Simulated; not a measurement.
# B2O3: the cell at several levels of theory

Aim: relax B2O3 (database structure) with PBE, r2SCAN and PBEsol and see how far the functionals disagree on the cell.

Program: an electronic-structure code. PAW datasets, plane waves, zero pressure. (Simulation; spin polarisation is off.)

## (1) The system as given

It is orthorhombic, Cmc2_1 (No. 36); a = 7.817 Å, b = 4.618 Å, c = 4.133 Å in the conventional setting, 7.46 Å³ an atom. Near B stand 4 O at 1.38–1.51 Å; near O stand 2 B at 1.38 Å; near O stand 3 B at 1.50–1.51 Å.

Structure file:

```cif
data_structure
_symmetry_space_group_name_H-M 'Cmc2_1'
_symmetry_Int_Tables_number 36
_cell_length_a 7.8173
_cell_length_b 4.6184
_cell_length_c 4.1334
_cell_angle_alpha 90.000
_cell_angle_beta 90.000
_cell_angle_gamma 90.000
_cell_volume 149.23
loop_
_atom_site_label
_atom_site_type_symbol
_atom_site_symmetry_multiplicity
_atom_site_Wyckoff_symbol
_atom_site_fract_x
_atom_site_fract_y
_atom_site_fract_z
_atom_site_occupancy
B1 B 8 b 0.16500 0.15944 0.56779 1
O1 O 4 a 0.50000 0.74512 0.50019 1
O2 O 8 b 0.79082 0.86970 0.41841 1
```

## (2) Relaxation with PBE

input.yaml reads:

```yaml
crystal:
  lattice:
    - [3.9086529575, -2.3092248122, 0.0]
    - [3.9086529575, 2.3092248122, 0.0]
    - [0.0, 0.0, 4.1334285]
  atoms:
    - { symbol: B, position: [0.32444873, 0.00555993, 0.43220547] }
    - { symbol: B, position: [0.67555127, 0.99444007, 0.93220547] }
    - { symbol: B, position: [0.00555993, 0.32444873, 0.93220547] }
    - { symbol: B, position: [0.99444007, 0.67555127, 0.43220547] }
    - { symbol: O, position: [0.24511893, 0.75488107, 0.49981437] }
    - { symbol: O, position: [0.75488107, 0.24511893, 0.99981437] }
    - { symbol: O, position: [0.66052302, 0.92112219, 0.58158635] }
    - { symbol: O, position: [0.33947698, 0.07887781, 0.08158635] }
    - { symbol: O, position: [0.92112219, 0.66052302, 0.08158635] }
    - { symbol: O, position: [0.07887781, 0.33947698, 0.58158635] }
kpoints:
  mp_grid: { grid: [6, 6, 6] }
hamiltonian:
  xc: pbe
scf:
  occupations: { method: fermi_dirac, width: 0.02 }
relax:
  f_tol: 0.005
  cell: {}
output:
  write_density: true
  write_potential: true
  elf: true
  volumetric_format: npy
```

Command:

```sh
$ dft run input.yaml --threads 4 --pin off --max-ram 6451MiB --backend cpu --events-out ev --progress --plain --runs-dir out
```

What it wrote:

```text
Warning: RAYON_NUM_THREADS=4 ignored (pool sized by the plan → 4); use --threads N
Engine: dft, x86_64-unknown-linux-gnu
Pseudopotentials: kind: paw
Pseudopotential: B, paw, valence charge 3, recommended cutoff 420 eV (normal), B.paw
Pseudopotential: O, paw, valence charge 6, recommended cutoff 420 eV (normal), O.paw
Functional definition: PBE
  parameter kappa = 0.804
  parameter beta = 0.06672455060314922
  exchange = pbe_x(kappa = kappa, mu = beta*pi^2/3)
  correlation = pbe_c(beta = beta)
Crystal: 10 atoms, lattice volume = 74.616 Å³
Basis set: ecut = 420 eV, 1459 PW (Γ), exchange–correlation on 64×64×60 points (8 copies of the dense FFT grid, shifted against one another)
Bands: 34, of which v1, the nominal top of the filled ones, is band 24 counted from 1 (23 counted from 0)
Symmetry: 4 space group operations
Space group: Cmc21 (ITA 36), of the structure as read, at distance tolerance 4.2e-5 Å
k-points: 52 of 216 (time reversal used)
Non-local potential: B, projectors of the file, l = 0: 2, l = 1: 2, l = 2: 1
Non-local potential: O, projectors of the file, l = 0: 2, l = 1: 2, l = 2: 1
PAW form: soft (Blöchl's): semilocal exchange-correlation on the pseudo side does not see the compensation charge
PAW one-centre angular grid: B, 110 points (default); XC on 64 Gauss nodes
PAW one-centre angular grid: O, 110 points (default); XC on 64 Gauss nodes
Initial density: superposition of atomic densities (neutral atoms: chi_scale 0, normalization atom), corrected by the library's trained network
Initial wavefunctions: pseudopotential atomic-orbital guess
Functional: x = pbe(κ = 0.804, μ = 0.2195149727645171), c = pbe(β = 0.06672455060314922)
SCF iter   1: F=—  HF=-4036.798401 eV  |F-HF|=—  |Δ(HF+E_count)|=         —  Δρ=5.32e-3  dr2=1.23e-2  ethr=1.77e-3  ⟨swp⟩=6.0  Hψ=8013  notcnv=0  defer=1
preconditioner: auto → Resta (q_TF=auto, 2.535 Å⁻¹)  ε∞=3.3  [insulator: Δε(μ)=8.677 eV  Ē_g=19.543 eV  σ=0.020 eV  W_gap=1.00  n_scr=20 (ndim 8)  ℏωp=29.8 eV  f_vac=0.040  D(μ)=0.00/eV (n_scr^D=0)  ε∞_Penn≈3.3]
SCF iter   2: F=—  HF=-4036.798587 eV  |F-HF|=—  |Δ(HF+E_count)|=   1.86e-4  Δρ=2.00e-3  dr2=1.01e-3  ethr=2.56e-5  ⟨swp⟩=2.0  Hψ=3715  notcnv=0  defer=203
SCF iter   3: F=—  HF=-4036.799072 eV  |F-HF|=—  |Δ(HF+E_count)|=   4.85e-4  Δρ=8.56e-4  dr2=2.34e-4  ethr=2.10e-6  ⟨swp⟩=2.0  Hψ=2705  notcnv=0  defer=203
SCF iter   4: F=—  HF=-4036.799235 eV  |F-HF|=—  |Δ(HF+E_count)|=   1.63e-4  Δρ=1.39e-4  dr2=1.01e-5  ethr=4.87e-7  ⟨swp⟩=3.0  Hψ=2813  notcnv=0  defer=203
SCF iter   5: F=—  HF=-4036.799225 eV  |F-HF|=—  |Δ(HF+E_count)|=   1.09e-5  Δρ=6.49e-5  dr2=2.29e-6  ethr=2.10e-8  ⟨swp⟩=2.0  Hψ=2709  notcnv=0  defer=203
SCF iter   6: F=-4036.799226 eV  HF=-4036.799226 eV  |F-HF|=1.30e-7  |Δ(HF+E_count)|=   9.41e-7  Δρ=1.21e-5  dr2=9.05e-8  ethr=2.08e-10  ⟨swp⟩=7.3  Hψ=11466  notcnv=0
SCF 1 converged in 6 iterations: F = -4036.799226 eV  dr2 = 9.05e-8
relax step   1: F+E_penalty+E_count = -4036.79922571 eV  Δ(F+E_penalty+E_count) = +0.000e0 eV  max|allowed force component| = 1.761e-1 eV/Å  Δτ_max = 0.0000 Å  P = +5.872 GPa  Ω = 74.616 Å³  (6 SCF iters, dr2 threshold 1.00e-7 eV, accepted)
Crystal: 10 atoms, lattice volume = 75.694 Å³
Basis set: ecut = 420 eV, 1483 PW (Γ), exchange–correlation on 64×64×60 points (8 copies of the dense FFT grid, shifted against one another)
Initial density: handed on by an earlier stage of this run
Initial wavefunctions: those handed on with the density
iter 1 solved again at ethr=1.29e-5 eV; its pass at ethr=3.10e-3 eV (dr2=6.20e-3 eV) is discarded
SCF iter   1: F=—  HF=-4036.818946 eV  |F-HF|=—  |Δ(HF+E_count)|=         —  Δρ=3.32e-3  dr2=6.06e-3  ethr=1.29e-5  ⟨swp⟩=2.8  Hψ=8239  notcnv=0
preconditioner: auto → Resta (q_TF=auto, 2.529 Å⁻¹)  ε∞=3.3  [insulator: Δε(μ)=8.474 eV  Ē_g=19.355 eV  σ=0.020 eV  W_gap=1.00  n_scr=20 (ndim 8)  ℏωp=29.6 eV  f_vac=0.055  D(μ)=0.00/eV (n_scr^D=0)  ε∞_Penn≈3.3]
SCF iter   2: F=—  HF=-4036.817377 eV  |F-HF|=—  |Δ(HF+E_count)|=   1.57e-3  Δρ=1.44e-3  dr2=1.10e-3  ethr=1.26e-5  ⟨swp⟩=2.3  Hψ=3203  notcnv=0
SCF iter   3: F=—  HF=-4036.817187 eV  |F-HF|=—  |Δ(HF+E_count)|=   1.90e-4  Δρ=4.99e-4  dr2=1.69e-4  ethr=2.29e-6  ⟨swp⟩=2.0  Hψ=2956  notcnv=0
SCF iter   4: F=—  HF=-4036.817169 eV  |F-HF|=—  |Δ(HF+E_count)|=   1.78e-5  Δρ=9.73e-5  dr2=5.06e-6  ethr=3.52e-7  ⟨swp⟩=3.0  Hψ=3016  notcnv=0
SCF iter   5: F=—  HF=-4036.817175 eV  |F-HF|=—  |Δ(HF+E_count)|=   5.94e-6  Δρ=6.40e-5  dr2=2.01e-6  ethr=2.08e-9  ⟨swp⟩=10.0  Hψ=11713  notcnv=0
SCF iter   6: F=-4036.817175 eV  HF=-4036.817175 eV  |F-HF|=6.97e-8  |Δ(HF+E_count)|=   1.08e-7  Δρ=8.80e-6  dr2=4.50e-8  ethr=2.08e-9  ⟨swp⟩=9.5  Hψ=10971  notcnv=0
SCF 2 converged in 6 iterations: F = -4036.817175 eV  dr2 = 4.50e-8
relax step   2: F+E_penalty+E_count = -4036.81717498 eV  Δ(F+E_penalty+E_count) = -1.795e-2 eV  max|allowed force component| = 5.008e-2 eV/Å  Δτ_max = 0.0081 Å  P = +2.181 GPa  Ω = 75.694 Å³  energy of the carried Pulay correction = -6.919e-3 eV  (6 SCF iters, dr2 threshold 1.00e-6 eV, accepted)
Crystal: 10 atoms, lattice volume = 76.378 Å³
Basis set: ecut = 420 eV, 1495 PW (Γ), exchange–correlation on 64×64×60 points (8 copies of the dense FFT grid, shifted against one another)
iter 1 solved again at ethr=5.05e-6 eV; its pass at ethr=3.10e-3 eV (dr2=2.43e-3 eV) is discarded
SCF iter   1: F=—  HF=-4036.818069 eV  |F-HF|=—  |Δ(HF+E_count)|=         —  Δρ=2.05e-3  dr2=2.26e-3  ethr=5.05e-6  ⟨swp⟩=2.6  Hψ=8386  notcnv=0
preconditioner: auto → Resta (q_TF=auto, 2.525 Å⁻¹)  ε∞=3.3  [insulator: Δε(μ)=8.395 eV  Ē_g=19.260 eV  σ=0.020 eV  W_gap=1.00  n_scr=20 (ndim 8)  ℏωp=29.4 eV  f_vac=0.055  D(μ)=0.00/eV (n_scr^D=0)  ε∞_Penn≈3.3]
SCF iter   2: F=—  HF=-4036.817502 eV  |F-HF|=—  |Δ(HF+E_count)|=   5.67e-4  Δρ=9.27e-4  dr2=4.31e-4  ethr=4.70e-6  ⟨swp⟩=2.5  Hψ=2741  notcnv=0
SCF iter   3: F=—  HF=-4036.817417 eV  |F-HF|=—  |Δ(HF+E_count)|=   8.46e-5  Δρ=3.11e-4  dr2=6.41e-5  ethr=8.97e-7  ⟨swp⟩=2.1  Hψ=2922  notcnv=0
SCF iter   4: F=—  HF=-4036.817417 eV  |F-HF|=—  |Δ(HF+E_count)|=   1.19e-8  Δρ=6.29e-5  dr2=1.89e-6  ethr=1.34e-7  ⟨swp⟩=3.0  Hψ=2995  notcnv=0
SCF iter   5: F=-4036.817419 eV  HF=-4036.817420 eV  |F-HF|=3.92e-7  |Δ(HF+E_count)|=   2.46e-6  Δρ=3.81e-5  dr2=7.15e-7  ethr=2.08e-9  ⟨swp⟩=9.7  Hψ=11194  notcnv=0
SCF 3 converged in 5 iterations: F = -4036.817419 eV  dr2 = 7.15e-7
relax step   3: F+E_penalty+E_count = -4036.81741921 eV  Δ(F+E_penalty+E_count) = -2.442e-4 eV  max|allowed force component| = 2.399e-2 eV/Å  Δτ_max = 0.0051 Å  P = +0.001 GPa  Ω = 76.378 Å³  energy of the carried Pulay correction = -1.126e-2 eV  (5 SCF iters, dr2 threshold 1.00e-6 eV, accepted)
[... 9 lines left out ...]
relax step   4: F+E_penalty+E_count = -4036.81725633 eV  Δ(F+E_penalty+E_count) = +1.629e-4 eV  max|allowed force component| = 1.282e-2 eV/Å  Δτ_max = 0.0011 Å  P = -0.052 GPa  Ω = 76.417 Å³  energy of the carried Pulay correction = -1.150e-2 eV  (5 SCF iters, dr2 threshold 3.60e-8 eV, accepted)
[... 9 lines left out ...]
relax step   5: F+E_penalty+E_count = -4036.81713775 eV  Δ(F+E_penalty+E_count) = +1.186e-4 eV  max|allowed force component| = 1.472e-3 eV/Å  Δτ_max = 0.0024 Å  P = -0.000 GPa  Ω = 76.443 Å³  energy of the carried Pulay correction = -1.167e-2 eV  (5 SCF iters, dr2 threshold 1.03e-8 eV, accepted)
[... 10 lines left out ...]
relax step   6: F+E_penalty+E_count = -4036.83073036 eV  Δ(F+E_penalty+E_count) = -1.359e-2 eV  max|allowed force component| = 1.445e-3 eV/Å  Δτ_max = 0.0000 Å  P = +0.327 GPa  Ω = 76.443 Å³  stress off target by 3.95e-1 GPa  SCF on the basis re-selected at this cell (its energy is not comparable with the rows above)  (6 SCF iters)
[... 10 lines left out ...]
relax step   7: F+E_penalty+E_count = -4036.82994311 eV  Δ(F+E_penalty+E_count) = +7.872e-4 eV  max|allowed force component| = 1.458e-3 eV/Å  Δτ_max = 0.0032 Å  P = +0.015 GPa  Ω = 76.589 Å³  energy of the carried Pulay correction = -9.515e-4 eV  (4 SCF iters, dr2 threshold 3.91e-7 eV, accepted)
iter 1 solved again at ethr=5.72e-8 eV; its pass at ethr=3.10e-3 eV (dr2=2.75e-5 eV) is discarded
SCF iter   1: F=—  HF=-4036.830860 eV  |F-HF|=—  |Δ(HF+E_count)|=         —  Δρ=5.15e-5  dr2=2.12e-7  ethr=5.72e-8  ⟨swp⟩=3.3  Hψ=13421  notcnv=0
preconditioner: auto → Resta (q_TF=auto, 2.524 Å⁻¹)  ε∞=3.3  [insulator: Δε(μ)=8.383 eV  Ē_g=19.247 eV  σ=0.020 eV  W_gap=1.00  n_scr=20 (ndim 8)  ℏωp=29.4 eV  f_vac=0.056  D(μ)=0.00/eV (n_scr^D=0)  ε∞_Penn≈3.3]
SCF iter   2: F=—  HF=-4036.830861 eV  |F-HF|=—  |Δ(HF+E_count)|=   4.09e-7  Δρ=2.58e-5  dr2=6.74e-8  ethr=4.42e-10  ⟨swp⟩=2.0  Hψ=2748  notcnv=0
SCF iter   3: F=—  HF=-4036.830866 eV  |F-HF|=—  |Δ(HF+E_count)|=   5.57e-6  Δρ=5.17e-6  dr2=8.84e-9  ethr=1.40e-10  ⟨swp⟩=2.3  Hψ=2788  notcnv=0
SCF iter   4: F=—  HF=-4036.830866 eV  |F-HF|=—  |Δ(HF+E_count)|=   5.46e-8  Δρ=1.52e-6  dr2=4.84e-10  ethr=1.84e-11  ⟨swp⟩=2.0  Hψ=2703  notcnv=0
SCF iter   5: F=-4036.830866 eV  HF=-4036.830866 eV  |F-HF|=2.46e-11  |Δ(HF+E_count)|=   1.86e-8  Δρ=2.64e-7  dr2=3.10e-11  ethr=1.00e-12  ⟨swp⟩=7.7  Hψ=8419  notcnv=0
SCF 8 converged in 5 iterations: F = -4036.830866 eV  dr2 = 3.10e-11
relax step   8: F+E_penalty+E_count = -4036.83086615 eV  Δ(F+E_penalty+E_count) = -9.230e-4 eV  max|allowed force component| = 1.430e-3 eV/Å  Δτ_max = 0.0000 Å  P = +0.026 GPa  Ω = 76.589 Å³  stress off target by 3.56e-2 GPa  SCF on the basis re-selected at this cell (its energy is not comparable with the rows above)  (5 SCF iters)
basis re-selected at this cell: Δ(F+E_penalty+E_count) = -9.230e-4 eV, ΔP = +0.011 GPa vs the last step (what re-selecting the basis moved, of the pressure what is left beyond the Pulay correction that the steps carried, after the strain that the cell walked since its last selection, with what the two solves' SCF thresholds leave and, on support functions, any second-order correction that the steps lacked; it is no measure of the basis error at this ecutwfc). This SCF's stress stands 3.56e-2 GPa from its target on what of the cell is left free (relax.cell.stress_tol is 5.00e-2 GPa) and its largest allowed force component is 1.43e-3 eV/Å (relax.f_tol is 5.00e-3 eV/Å): within both
SCF converged after 5 iterations
Free energy (F): -4036.830866 eV
Harris-Foulkes:  -4036.830866 eV  (|F-HF|=2.46e-11)
Internal energy: -4036.830866 eV  (E = F + TS)
E sigma→0 (E₀):  -4036.830866 eV
Fermi energy:    9.808633 eV
--- Per-component energies (eV) ---
  E_band       = -118.973620
  E_kinetic    = 1261.805789
  E_local      = -2468.188250  (includes V_loc(G=0)·N_el)
  E_nonlocal   = 333.447526
  E_hartree    = 850.918545
  E_xc         = -569.676540
  E_vxc        = -715.889966  (∫ρ·V_xc dr)
  E_paw        = -1268.767922  (= ΣΔE_a)
  E_vpaw       = -232.001295  (= ΣTr[D̂ρ^β])
  E_aug_tail   = 0.015401  (compensation charges beyond the density's cutoff)
  E_ewald      = -2176.385416
  E_smearing   = -0.000000  (= −TS)
  E_closure    = -0.000000  (closes the sum)
  Σ components = -4036.830866   (vs F -4036.830866, Δ=0.00e0)
--- Forces (eV/Å), atoms counted from 1 ---
  atom   1  B      0.00077767    -0.00139531    -0.00085058
  atom   2  B     -0.00077767     0.00139531    -0.00085058
  atom   3  B      0.00077767     0.00139531    -0.00085058
  atom   4  B     -0.00077767    -0.00139531    -0.00085058
  atom   5  O      0.00000000     0.00086874    -0.00021709
  atom   6  O      0.00000000    -0.00086874    -0.00021709
  atom   7  O      0.00062095    -0.00142971     0.00095854
  atom   8  O     -0.00062095     0.00142971     0.00095854
  atom   9  O      0.00062095     0.00142971     0.00095854
  atom  10  O     -0.00062095    -0.00142971     0.00095854
  max |Σ_I F_I| component: 2.33e-6 eV/Å
--- Stress (GPa, compression-positive) ---
        0.035617       0.000000       0.000000
        0.000000       0.010131       0.000000
        0.000000       0.000000       0.032286
  P = ⅓ Tr σ = 0.0260 GPa (0.260 kbar)
--- Band table (eV; the first three rows and the last of 52) ---
  k-point 0: bands = ["-16.2713", "-13.4282", "-13.3087", "-13.0937", "-12.2569", "-12.1330", "-4.1377", "-3.8983", "-3.6838", "-2.0886", "-1.5552", "-1.0426", "-0.0931", "0.0715", "0.8942", "1.6291", "3.8053", "3.8239", "4.0983", "4.1958", "4.2298", "4.9687", "5.3035", "5.3530", "13.9782", "14.7431", "15.3142", "15.8046", "16.1053", "17.2662", "17.6403", "18.0453", "18.5337", "18.8862"]
  k-point 1: bands = ["-16.1380", "-13.7395", "-13.2797", "-13.0920", "-12.1995", "-12.1259", "-4.1026", "-4.0020", "-3.6686", "-2.0472", "-1.4568", "-0.7601", "-0.0558", "0.4336", "0.6547", "1.4321", "3.5144", "3.8699", "4.0498", "4.0722", "4.5587", "4.6821", "5.2959", "5.4408", "14.4396", "14.9441", "15.3945", "15.6922", "15.9681", "17.1448", "17.3488", "17.8618", "18.3181", "18.8858"]
  k-point 2: bands = ["-15.7499", "-14.4185", "-13.2097", "-13.0997", "-12.1318", "-12.1113", "-4.4758", "-4.4688", "-2.4733", "-1.8075", "-1.2009", "-0.9145", "0.1487", "0.5486", "0.7623", "1.0024", "3.1479", "3.3677", "3.9787", "4.0417", "4.6398", "4.8714", "5.3528", "5.5709", "14.7721", "14.8421", "15.4173", "15.4390", "16.3438", "17.0428", "17.4950", "17.6297", "18.3397", "18.6015"]
  k-point 51: bands = ["-14.7626", "-14.7626", "-13.4041", "-13.4041", "-12.5769", "-12.5769", "-3.7372", "-3.7372", "-1.8324", "-1.8324", "-0.1601", "-0.1601", "-0.0901", "-0.0901", "0.6558", "0.6558", "2.5993", "2.5993", "4.0495", "4.0495", "4.3371", "4.3371", "5.0870", "5.0870", "14.8310", "14.8310", "15.0112", "15.0112", "17.4311", "17.4311", "17.5133", "17.5133", "18.8692", "18.8692"]
--- Relaxed structure (6 steps of the walk, 6 accepted, 2 SCFs on fresh bases) ---
  F+E_penalty+E_count = -4036.83086615 eV   max|allowed force component| = 1.430e-3 eV/Å   (the final SCF, on the basis selected at the relaxed cell)
  cell:  # Å, volume = 76.5892 Å³
    - [3.935159689820905, -2.3343385697024495, -2.6230920956299532e-33]
    - [3.935159689820905, 2.3343385697024495, -1.35541095464702e-33]
    - [-2.1036477367218107e-33, 1.1345515883443472e-33, 4.168802669965734]
  atoms:
    - { symbol: B, position: [0.32330303350432377, 0.007298069918066558, 0.4323575964182836] }
    - { symbol: B, position: [0.6766969664956763, 0.9927019300819335, 0.9323575964182835] }
    - { symbol: B, position: [0.007298069918066558, 0.32330303350432377, 0.9323575964182835] }
    - { symbol: B, position: [0.9927019300819335, 0.6766969664956763, 0.4323575964182836] }
    - { symbol: O, position: [0.2416310636981598, 0.7583689363018402, 0.4971211951858102] }
    - { symbol: O, position: [0.7583689363018402, 0.2416310636981598, 0.9971211951858099] }
    - { symbol: O, position: [0.6598941179646717, 0.9186896085588679, 0.5827808109888111] }
    - { symbol: O, position: [0.3401058820353283, 0.08131039144113217, 0.08278081098881132] }
    - { symbol: O, position: [0.9186896085588679, 0.6598941179646717, 0.08278081098881132] }
    - { symbol: O, position: [0.08131039144113217, 0.3401058820353283, 0.5827808109888111] }
```

Run time: 40 s. Hardware: 4 threads of AMD EPYC (Zen 3), shared host; peak memory 0.44 GiB.

The steps:

```
step  energy change (meV/atom)  largest force (eV/Å)  pressure (GPa)  volume (Å³/atom)
   1                       0.0                0.1761            5.87             7.462
   2                      -1.8                0.0501            2.18             7.569
   3                      -1.8                0.0240            0.00             7.638
   4                      -1.8                0.0128           -0.05             7.642
   5                      -1.8                0.0015            0.00             7.644
   6                      -3.2                0.0014            0.33             7.644
   7                      -3.1                0.0015            0.01             7.659
   8                      -3.2                0.0014            0.03             7.659
```

Steps 6, 8 solve the same cell on a plane-wave basis chosen anew, so the energy can jump there without a move.

The table lists every geometry solved, with passes on a fresh basis, whose energies don't compare exactly with the rows above.

|  | before | after | change |
| --- | --- | --- | --- |
| a (Å) | 7.817 | 7.870 | +0.68 % |
| b (Å) | 4.618 | 4.669 | +1.09 % |
| c (Å) | 4.133 | 4.169 | +0.86 % |
| volume (Å³/atom) | 7.462 | 7.659 | +2.64 % |
| shortest distance (Å) | 1.378 | 1.385 | +0.51 % |
| space group | Cmc2_1 | Cmc2_1 | same |

Axes a, b and c in the maps are those of this run's conventional cell (a, b, c = 7.870, 4.669, 4.169 Å).

Density in a lattice plane of the grid's cell (edges 7.87 and 4.17 Å, at 0.129 of the third edge), which holds B and O.

Values in e/Å³, 6 rows by 12 columns:
```
0.06 0.26 3.28 3.62 0.29 0.16 0.39 0.16 0.29 3.62 3.28 0.26
0.62 0.53 0.75 0.49 0.08 0.03 0.03 0.03 0.08 0.49 0.75 0.53
2.77 1.17 0.53 0.46 0.13 0.03 0.01 0.03 0.13 0.46 0.53 1.17
0.53 0.26 0.21 0.22 0.12 0.04 0.04 0.04 0.12 0.22 0.21 0.26
0.05 0.07 0.22 0.25 0.14 0.21 0.44 0.21 0.14 0.25 0.22 0.07
0.03 0.23 3.32 3.46 0.40 0.51 1.98 0.51 0.40 3.46 3.32 0.23
```
Columns run along the first of these edges and rows up along the second, over one cell in 12 and 6 even steps from the bottom left corner. Atoms in the plane (fractional): B at (0.17, 0.57), B at (0.83, 0.57), O at (0.21, 0.92), O at (0.79, 0.92).

ELF in the same plane.

Ten even steps from ' ' (0.00) to '@' (0.87):
```
    ++@@##--##@@==  ==@@@@@@==  ==@@##--##@@++  
    ::##@@@@@@%%--  ..**##**..  --%%@@@@@@##::  
++==----%%@@**--        ..        --**@@%%----==
%%%%##..  ..::..                  ..::..  ..##%%
%%@@%%--  ::--::..              ..::--::  --%%@@
@@%%**--::::......              ......::::--**%%
##++::                                      ::++
                    ::++##++::                  
    ..++####**==::::**@@@@@@**::::==**####++..  
    ++@@@@##%%%%==..**@@@@@@**..==%%%%##@@@@++  
```
Columns run along the first of these edges and rows up along the second, over one cell in 24 and 10 even steps from the bottom left corner. Atoms in the plane (fractional): B at (0.17, 0.57), B at (0.83, 0.57), O at (0.21, 0.92), O at (0.79, 0.92).

Both are smooth fields of the valence electrons: close to the nuclei they are not physical.

Outside the cores ELF peaks at 0.88 beside O, off the lines to its neighbours, 0.6 Å from O; 0.88 on the B–O line, 0.7 Å from B.

(Continued in part 2 of 3.)
